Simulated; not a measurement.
## Ni: the effect of functional

Ni:

```
Ni
1.0
     0.00000    1.70210    1.70210
     1.70210    0.00000    1.70210
     1.70210    1.70210    0.00000
Ni
1
Direct
  0.00000 0.00000 0.00000
```

The cell isn't the ideal one: volume scaled by 0.94.

Alike in all runs:

- Program: an electronic-structure code
- Task: single point
- Potentials or basis: all-electron LAPW, scalar-relativistic
- Cutoff: 336 eV (chosen from the basis error)
- Basis error allowed: 0.001 eV/atom
- k mesh: 13 × 13 × 13
- Occupations: fermi-dirac, width 0.05 eV
- Spin: collinear spin, ferromagnetic start
- Starting moments: [1.0] μB

| functional | pressure (GPa) | moment (μB) |
| --- | --- | --- |
| LDA | 4.6 | 0.62 |
| PBEsol | 13.4 | 0.62 |
| r2SCAN | ? | ? |

Question: What does the run with functional r2SCAN give?

Answer: Pressure 15.8 GPa; moment 0.67 μB.

Wall time of the runs: LDA single point, 8.2 s; PBEsol single point, 8.8 s; r2SCAN single point, 20 s. They ran on 2 threads of Arm Neoverse V1. This isn't a like-for-like benchmark. The hosts were shared, and the program was a development build.
